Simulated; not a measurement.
Runs of the program on InTe. The structure is cubic, space group Pm-3m (No. 221). The conventional cell has a = 3.882 Å, b = 3.882 Å, c = 3.882 Å, α = 90.00°, β = 90.00°, γ = 90.00°. Te (site symmetry m-3m) is surrounded by 8 In at 3.36 Å. In (site symmetry m-3m) has 8 Te at 3.36 Å as nearest neighbours. The cell comes from a database or a generator and needn't be the stable form of this composition.

```tsv
task	level	spin	cell	k mesh	smearing	points for each segment of the path	atoms under strain	screening (1/Å)	share of exact exchange	mesh quality	gap on the mesh (eV)	pressure (GPa)	relaxed volume (Å³/atom)
band structure	revPBE	off	as given	7 × 7 × 7	fermi-dirac 0.05 eV	14	-	-	-	not flagged	none	1.1	-
elastic constants	PBE	off	as given	5 × 5 × 5	fermi-dirac 0.05 eV	-	relaxed	-	-	not flagged	none	0.9	-
single point	PBE	off	as given	7 × 7 × 7	gaussian 0.011 eV	-	-	-	-	not flagged	none	0.0	-
single point	HSE06 form with a typed share of exact exchange	off	as given	4 × 4 × 4	fermi-dirac 0.05 eV	-	-	0.2	0.25	coarse	none	-0.8	-
single point	HSE06 form with a typed share of exact exchange	off	as given	4 × 4 × 4	fermi-dirac 0.05 eV	-	-	0.6	0.25	coarse	none	-0.5	-
single point	HSE06 form with a typed share of exact exchange	off	as given	4 × 4 × 4	fermi-dirac 0.05 eV	-	-	0.3	0.25	coarse	none	-0.8	-
single point	HSE06 form with a typed share of exact exchange	off	as given	4 × 4 × 4	fermi-dirac 0.05 eV	-	-	0.15	0.25	coarse	none	-0.7	-
band structure	PBEsol	SOC, no magnetisation	as given	5 × 5 × 5	fermi-dirac 0.05 eV	14	-	-	-	not flagged	none	-1.5	-
relaxation of cell and atoms	RPBE	off	relaxed	7 × 7 × 7	fermi-dirac 0.05 eV	-	-	-	-	not flagged	none	0.0	(a)
relaxation of cell and atoms	PBE	off	relaxed	7 × 7 × 7	fermi-dirac 0.05 eV	-	-	-	-	not flagged	none	0.0	(b)
band structure	PBE	off	as given	7 × 7 × 7	fermi-dirac 0.05 eV	14	-	-	-	not flagged	none	0.1	-
single point	HSE06 form with a typed share of exact exchange	off	as given	4 × 4 × 4	fermi-dirac 0.05 eV	-	-	0.4	0.25	coarse	none	-0.7	-
```

Alike in all rows: potentials or basis built-in PAW; cutoff (eV) 420.

Problem. Estimate the missing entries.

Solution. (a) 30.52; (b) 29.33.

Caveats: some runs use coarse meshes; the PAW data sets come from PBE, with cores solved anew for the run's functional, which leaves a small shift of forces and pressure (some runs); the thresholds are loose for stress (some runs); spin-orbit coupling is left out, which moves the levels of the heavy elements (some runs); the plane-wave basis is chosen anew once the cell has moved, so the energies of steps on either side of that aren't comparable (some runs); the elastic tensor has a negative eigenvalue, so either the cell is unstable as it stands or the mesh is too thin (some runs).

A k mesh can miss the band edges, and rows without SOC leave out spin-orbit coupling on In, Te.

A gap of «none» marks a metal or a gap under the smearing width.

Run times: 12 timed runs behind this (inputs of 2 atoms) took 2 to 33 s of wall time each (median 13 s), on 2 threads of Intel Xeon Platinum 8223CL (Skylake/Cascade Lake) or Intel Xeon at 2.5 GHz (Skylake/Cascade Lake). Among them: PBE single point, 2 s; revPBE band structure, 4.4 s; PBE band structure, 4.5 s; RPBE cell relaxation, 8.1 s; PBE elastic-constant run, 11 s; PBEsol band structure with spin-orbit coupling, 33 s. Launch command: `dft run input.yaml --threads 2 --pin off --max-ram 5632MiB --backend cpu --events-out ev --progress --plain --runs-dir out`. Each time covers all that its run computed. The hosts were shared with other jobs. The program was a development build.
